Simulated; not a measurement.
Space group Fm-3m (No. 225). a = 4.813 Å, b = 4.813 Å, c = 4.813 Å, α = 90.00°, β = 90.00°, γ = 90.00°
```csv
atom,site,symmetry,x,y,z
H,4a,m-3m,0.0000,0.0000,0.0000
Br,4b,m-3m,0.5000,0.0000,0.0000
```

Equation of state of this HBr structure (not necessarily the ground state), with shape and atoms relaxed at each volume where symmetry leaves them free. It has no gap at any of these volumes. All numbers below come from DFT PBE+D3(BJ), scalar-relativistic, plane waves, PAW.

Cutoff 420 eV; k points 16×16×16 on the computed 2-atom cell (Γ-centred); Gaussian smearing, width 0.10 eV; no spin polarisation.

| V (Å³/atom) | E − E(largest V) (meV/atom) | P (GPa) |
| --- | --- | --- |
| 12.266 | 24.03 | 9.29 |
| 12.684 | 3.61 | 6.40 |
| 13.102 | -9.76 | 3.88 |
| 13.520 | -17.02 | 1.76 |
| 13.939 | -19.19 | 0.00 |
| 14.357 | -17.19 | -1.46 |
| 14.775 | -11.72 | -2.68 |
| 15.332 | 0.00 | -4.01 |

**Question.** Fit a third-order Birch–Murnaghan equation to E(V).

**Answer.** V0 = 13.94 Å³/atom, B0 = 53 GPa, B0' = 5.0.

Timing: 8 of the runs behind this (inputs of 2 atoms) took 0.63 to 10 s of wall time each (median 0.71 s), on one thread of AMD EPYC 9R45 (Zen 5) or Arm Neoverse V1. The hosts were shared, so the times are rough. The program was a development build.
